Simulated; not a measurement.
Debugging an equation of state with a fit of Cu2O, space group Pn-3m (Python API).

The script, `eos_cu2o.py`:
```python
# -*- coding: utf-8 -*-
"""Equation of state of Cu2O."""

import dft as az
import numpy as np

VECTORS = np.array([
    [4.26, 0.0, 0.0],
    [0.0, 4.26, 0.0],
    [0.0, 0.0, 4.26],
])
SITES = [
    ("Cu", [0.25, 0.25, 0.25]),
    ("Cu", [0.25, 0.75, 0.75]),
    ("Cu", [0.75, 0.75, 0.25]),
    ("Cu", [0.75, 0.25, 0.75]),
    ("O", [0.0, 0.0, 0.0]),
    ("O", [0.5, 0.5, 0.5]),
]


def make_crystal(cell):
    crystal = az.Crystal(lattice=az.Lattice.of(cell))
    for symbol, position in SITES:
        crystal = crystal.atom(symbol, position)
    return crystal

# uniform scaling of the cell
volumes, energies, pressures = [], [], []
for scale in np.linspace(0.94, 1.06, 7):
    cell = VECTORS * scale ** (1 / 3)
    model = (
        make_crystal(cell).calculation()
        .functional(az.Functional.PBE)
        .basis(470)
        .occupations("fermi_dirac", width=5.0)
        .scf(max_iterations=75)
        .kpoints(4, 4, 4)
        .stress()
    )
    r = model.run(threads=1).report
    volumes.append(abs(np.linalg.det(cell)) / len(SITES))
    energies.append(r["free_energy_ev"] / len(SITES))
    pressures.append(np.trace(r["stress_gpa"]) / 3)
    print(f"V = {volumes[-1]:8.4f} A^3/atom  F = {energies[-1]:.5f} eV/atom  P = {pressures[-1]:8.3f} GPa")

# third-order Birch-Murnaghan: a cubic in V^(-2/3)
x = np.array(volumes) ** (-2 / 3)
poly = np.polynomial.Polynomial.fit(x, energies, 3).convert()
roots = poly.deriv().roots()
x0 = min((r.real for r in roots if abs(r.imag) < 1e-9 and poly.deriv(2)(r.real) > 0), key=lambda r: abs(r - x.mean()))
v0 = x0 ** -1.5
b0 = 4 / 9 * poly.deriv(2)(x0) * v0 ** (-7 / 3) * 160.21766
b1 = 4 + 2 / 3 * x0 * poly.deriv(3)(x0) / poly.deriv(2)(x0)
print(f"V0 = {v0:.4f} A^3/atom, B0 = {b0:.1f} GPa, dB/dP = {b1:.2f}")
```

```console
$ python eos_cu2o.py
V =  12.1117 A^3/atom  F = -4623.74001 eV/atom  P =  139.784 GPa
V =  12.3694 A^3/atom  F = -4623.95975 eV/atom  P =  133.546 GPa
V =  12.6271 A^3/atom  F = -4624.16983 eV/atom  P =  127.769 GPa
V =  12.8848 A^3/atom  F = -4624.37098 eV/atom  P =  122.411 GPa
V =  13.1425 A^3/atom  F = -4624.56380 eV/atom  P =  117.432 GPa
V =  13.4002 A^3/atom  F = -4624.74892 eV/atom  P =  112.794 GPa
V =  13.6579 A^3/atom  F = -4624.92682 eV/atom  P =  108.471 GPa
Traceback (most recent call last):
  File "eos_cu2o.py", line 51, in <module>
    x0 = min((r.real for r in roots if abs(r.imag) < 1e-9 and poly.deriv(2)(r.real) > 0), key=lambda r: abs(r - x.mean()))
ValueError: min() iterable argument is empty
$ echo $?
1
```

Why does it end like this?

The fault: the smearing width is far too large. The cap on steps that the faulty run carried goes too. The correction:

```diff
--- before
+++ after
@@ -35,4 +35,3 @@
         .basis(470)
-        .occupations("fermi_dirac", width=5.0)
-        .scf(max_iterations=75)
+        .occupations(az.OccupationsMethod.FIXED)
         .kpoints(4, 4, 4)
```

After the fix:

```console
$ python eos_cu2o.py
V =  12.1117 A^3/atom  F = -4605.45924 eV/atom  P =   12.473 GPa
V =  12.3694 A^3/atom  F = -4605.47652 eV/atom  P =    9.090 GPa
V =  12.6271 A^3/atom  F = -4605.48866 eV/atom  P =    6.067 GPa
V =  12.8848 A^3/atom  F = -4605.49620 eV/atom  P =    3.365 GPa
V =  13.1425 A^3/atom  F = -4605.49962 eV/atom  P =    0.949 GPa
V =  13.4002 A^3/atom  F = -4605.49940 eV/atom  P =   -1.214 GPa
V =  13.6579 A^3/atom  F = -4605.49586 eV/atom  P =   -3.145 GPa
V0 = 13.2523 A^3/atom, B0 = 112.0 GPa, dB/dP = 4.71
```

What to keep in mind:
- Absolute energies stand on the zero of these potentials, so only differences at equal settings mean something.
- The run is spin-unpolarised.
- Shape and fractional positions are held along the curve, so the bulk modulus is an upper value where they are free to relax.
- For a gap this small the mesh is coarse, and bands can meet between its points.
- Of the deposited cell: the entry's cell lengths or inner coordinates differ somewhat from later room-temperature determinations.
- Pressure is positive in compression.
- Without a Hubbard U or exact exchange, semilocal functionals often make such 3d compounds metallic or too weakly gapped.
- The starting cell is as deposited in a crystallographic database; the results hold for this polymorph, which needn't be the stable one.

(A comment or docstring line of the script was reworded after the run, the code is as it ran; lines on the test bed's own set-up are left out of the output.)

Run times: 16 timed runs behind this (inputs of 6 atoms; 1 unconverged or failed) lasted 2.7 s to 1.8 min of wall time each (median 13 s), on one thread (processor not recorded). The program was a development build.
